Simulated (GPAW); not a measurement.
The system is SiRu.

```
Ru Si
1.0
     2.91612    0.00000    0.00000
     0.00000    2.91612    0.00000
     0.00000    0.00000    2.91612
Ru Si
1 1
Direct
  0.00000 0.00000 0.00000
  0.50000 0.50000 0.50000
```

The cell comes from a database or a generator and needn't be the stable form of this composition.

- Program: GPAW 26.7.0
- Task: single point
- Functional: PBE
- Potentials or basis: GPAW PAW data sets (gpaw-data 1.2.1)
- Cutoff: 600 eV
- Basis: pw
- k mesh: 9 × 9 × 9
- Occupations: fermi-dirac, width 0.05 eV
- Spin: no spin polarisation

On this cell: pressure 6.9 GPa; largest force zero by symmetry; band gap on the k mesh none (metal or under the smearing width).

The same run follows on a disturbed copy (atoms moved at random, drawn with an rms of 0.05 Å):

```
Ru Si
1.0
     2.91612    0.00000    0.00000
     0.00000    2.91612    0.00000
     0.00000    0.00000    2.91612
Ru Si
1 1
Direct
  0.99324 0.98727 0.99249
  0.49619 0.51272 0.50974
```

**Question.** What does the disturbed cell give?

**Answer.** The energy (extrapolated to zero smearing) moves by +10.9 meV/atom; pressure 7.7 GPa; largest force 0.483 eV/Å; band gap on the k mesh none (metal or under the smearing width).

Forces on the atoms (eV/Å):
```
Ru   0.047  0.397  0.271
Si  -0.047 -0.397 -0.271
```

Stress tensor (GPa, compression positive):
```
7.76 0.17 0.12
0.17 7.55 1.01
0.12 1.01 7.67
```

Of two timed runs behind this (PBE single point; inputs of 2 atoms), the shorter took 7.8 s of wall time and the longer 2.2 min, on one thread of Arm Neoverse V1 or Intel Xeon 6975P-C (Granite Rapids). The hosts were shared with other jobs.
